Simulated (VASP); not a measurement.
Write the native input for VASP 6.6.1 that does the following.

| Property | Result |
| --- | --- |
| Task | single point |
| Functional | PBEsol |
| Potentials or basis | VASP PAW PBE potentials, release 64 (Si, C) |
| Cutoff | 450 eV |
| k mesh | 2 × 3 × 3 |
| Occupations | gaussian, width 0.03 eV |
| Spin | collinear spin, ferromagnetic start |
| Starting moments | [0.0, 0.0, 0.0, 0.0, 0.0, 0.0, 0.0, 0.0, 0.0, 0.0, 0.0, 0.25, 0.25, 0.25, 0.0, 0.0, 0.0, 0.0, 0.0, 0.25, 0.0, 0.0, 0.0] μB |
| Dq | -1 |
| Further INCAR settings | LREAL = Auto; ALGO = Normal; EDIFF = 1e-05; NELECT = 93.0 |

The structure of Si11C12 (a cell with a defect) lies in POSCAR:

```
Si11C12
1.0
    0.0000000000      6.5370000000      6.5370000000
    4.3580000000      0.0000000000      4.3580000000
    4.3580000000      4.3580000000      0.0000000000
Si C
11 12
Direct
    0.0000000000      0.0000000000      0.5000000000
    0.0000000000      0.5000000000      0.0000000000
    0.0000000000      0.5000000000      0.5000000000
    0.3333330000      0.0000000000      0.0000000000
    0.3333330000      0.0000000000      0.5000000000
    0.3333330000      0.5000000000      0.0000000000
    0.3333330000      0.5000000000      0.5000000000
    0.6666670000      0.0000000000      0.0000000000
    0.6666670000      0.0000000000      0.5000000000
    0.6666670000      0.5000000000      0.0000000000
    0.6666670000      0.5000000000      0.5000000000
    0.0833333333      0.1250000000      0.1250000000
    0.0833333333      0.1250000000      0.6250000000
    0.0833333333      0.6250000000      0.1250000000
    0.0833333333      0.6250000000      0.6250000000
    0.4166663333      0.1250000000      0.1250000000
    0.4166663333      0.1250000000      0.6250000000
    0.4166663333      0.6250000000      0.1250000000
    0.4166663333      0.6250000000      0.6250000000
    0.7500003333      0.1250000000      0.1250000000
    0.7500003333      0.1250000000      0.6250000000
    0.7500003333      0.6250000000      0.1250000000
    0.7500003333      0.6250000000      0.6250000000
```

One way to write it, as run:

INCAR

```
SYSTEM = Si11C12
PREC     = Accurate       ! precision mode
ENCUT    = 450            ! plane-wave cutoff, eV
EDIFF    = 1E-5           ! SCF threshold, eV
ISMEAR   = 0              ! smearing method
SIGMA    = 0.03           ! smearing width, eV
LREAL    = Auto         
LASPH    = .True.         ! aspherical terms in the spheres
NELM     = 120            ! most SCF steps
ALGO     = Normal         ! electronic algorithm
ISIF     = 2              ! what is computed and relaxed
LWAVE    = .False.        ! write WAVECAR
LCHARG   = .False.        ! write CHGCAR
ISPIN    = 2              ! spin polarisation
MAGMOM   = 0 0 0 0 0 0 0 0 0 0 0 0.25 0.25 0.25 0 0 0 0 0 0.25 0 0 0 ! initial moments
LORBIT   = 11             ! projections on sites
GGA      = PS             ! functional
NELECT   = 93.0         
KPAR     = 4
```

KPOINTS

```
regular mesh
0
Gamma
  2 3 3
  0 0 0
```

Potentials or basis: VASP PAW PBE potentials, release 64 (Si, C).

Launch:

```bash
$ cat potpaw_PBE.64/Si/POTCAR potpaw_PBE.64/C/POTCAR > POTCAR
$ mpirun -np 4 vasp_std > vasp.out
```

It gave:

```json
{"Largest force": "1.785 eV/Å", "Band gap on the k mesh": "none (metal or under the smearing width)", "Net moment": "1.04 μB per cell", "Site moments": "Si -0.00, +0.01, +0.00, -0.01; C +0.04, +0.08, +0.00, +0.03, +0.02, +0.26 μB", "Valence electrons inside the program's atomic spheres": "Si 1.69, 1.70; C 2.40, 2.54, 2.55, 2.41"}
```

Caveat: the k mesh is coarse (spacing up to 0.42 Å⁻¹), so the values aren't converged; the cell is charged against a uniform background, so pressure and absolute levels hang on convention; the PAW data sets were made with another functional, which shifts forces and pressure a little.

Wall time 110 s on 4 MPI ranks on Intel(R) Xeon(R) 6975P-C (Granite Rapids), on a shared host, peak memory 0.5 GiB a rank.
